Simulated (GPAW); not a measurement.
Crystal: CsI.

```
CELL_PARAMETERS angstrom
4.56670 0.00000 0.00000
0.00000 4.56670 0.00000
0.00000 0.00000 4.56670
ATOMIC_POSITIONS crystal
Cs 0.00000 0.00000 0.00000
I 0.50000 0.50000 0.50000
```

| Property | Result |
| --- | --- |
| Program | GPAW 26.7.0 |
| Task | relaxation of cell and atoms |
| Functional | LDA |
| Potentials or basis | the program's PAW data sets (release 1.2.1) made for this functional |
| Cutoff | 600 eV |
| Basis | pw |
| k mesh | 5 × 5 × 5 |
| Occupations | fermi-dirac, width 0.05 eV |
| Spin | no spin polarisation |

At the start: pressure -1.4 GPa; volume 47.62 Å³/atom.

Problem. Where does the relaxation end?

Solution. Over 4 steps the energy falls by 22.7 meV/atom and the volume is 42.96 Å³/atom (-9.8 %); space group Pm-3m (No. 221, to 0.05 Å).

The path:
| step | energy change (eV) | largest force (eV/Å) | pressure (GPa) | volume (Å³) |
| --- | --- | --- | --- | --- |
| 1 | 0.0000 | 0.0000 | -1.37 | 95.24 |
| 2 | -0.0068 | 0.0000 | -1.28 | 94.41 |
| 3 | -0.0435 | 0.0000 | 0.37 | 83.89 |
| 4 | -0.0455 | 0.0000 | -0.06 | 85.92 |

Final structure:
```cif
data_structure
_symmetry_space_group_name_H-M 'P 1'
_symmetry_Int_Tables_number 1
_cell_length_a 4.4127
_cell_length_b 4.4127
_cell_length_c 4.4127
_cell_angle_alpha 90.000
_cell_angle_beta 90.000
_cell_angle_gamma 90.000
_cell_volume 85.92
loop_
_atom_site_label
_atom_site_type_symbol
_atom_site_fract_x
_atom_site_fract_y
_atom_site_fract_z
_atom_site_occupancy
Cs1 Cs 0.00000 0.00000 0.00000 1
I1 I 0.50000 0.50000 0.50000 1
```

Caveat: the real-space grid changes only in steps as the cell moves.

Cost: the LDA cell relaxation behind this (2 atoms in its input) took 22 s of wall time on one thread of Arm Neoverse V2. The host was shared with other jobs, which can slow a run.
